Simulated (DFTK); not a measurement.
MnPt in DFTK: convergence with cutoff

Crystal: MnPt.

```xyz
2
Lattice="2.8300 0.0000 0.0000 0.0000 2.8300 0.0000 0.0000 0.0000 3.6600" Properties=species:S:1:pos:R:3 pbc="T T T"
Pt    1.4150    1.4150    1.8300
Mn    0.0000    0.0000    0.0000
```

* Program: DFTK 0.8.2
* Task: convergence study
* Functional: PBE
* Potentials or basis: dojo.nc.sr.pbe.v0_4_1.standard.upf (PBE)
* Cutoff: 463 eV
* k mesh: 4 × 4 × 3
* Occupations: gaussian, width 0.05 eV
* Spin: collinear spin, ferromagnetic start
* Starting moments: [0.0, 4.0] μB

These are the settings of the first run; the series varies cutoff, with any setting tied to it.

Hardware: 1 thread of AMD EPYC 7R43 64-Core Processor (Zen 3), on a shared host.

**Question.** The values tried are 462.594 eV, 598.65 eV, 707.496 eV, 925.187 eV, 1115.67 eV, 1306.15 eV, 1578.26 eV, 1904.8 eV, loosest first. From which on does the pressure stay within 0.1 GPa of the tightest run that finished?

**Answer.** From 1306.15 eV on.

```
    cutoff  energy less the tightest run, at zero smearing (meV/atom)  pressure (GPa)  absolute moment (μB)  SCF cycles
462.594 eV                                                   25302.81         -630.39                  3.51          23
 598.65 eV                                              not converged               -                     -           -
707.496 eV                                                    3383.72         -170.24                  3.86          14
925.187 eV                                                     279.37          -25.56                  3.98          16
1115.67 eV                                                      12.44           -1.79                  3.96          16
1306.15 eV                                                       0.87            0.08                  3.96          16
1578.26 eV                                                       0.33            0.11                  3.96          16
 1904.8 eV                                                       0.00            0.10                  3.96          16
```

Against the tightest run, the energy stays within 1 meV/atom from 1306.15 eV on; the absolute moment stays within 0.02 μB from 1115.67 eV on. The tightest run that finished is the yardstick and may itself not be fully converged.

Caveat, for the tightest run too: the k mesh is coarse (spacing up to 0.57 Å⁻¹), so the values aren't converged. The run has no spin-orbit coupling, so splittings on Pt are missing.

Run times: 8 timed runs behind this (1 unconverged or failed) lasted 31 s to 2.7 min of wall time each (median 83 s), on one thread of AMD EPYC 7R43 (Zen 3). Launch command: `julia --threads=1 run.jl`. The machines were shared with other jobs.
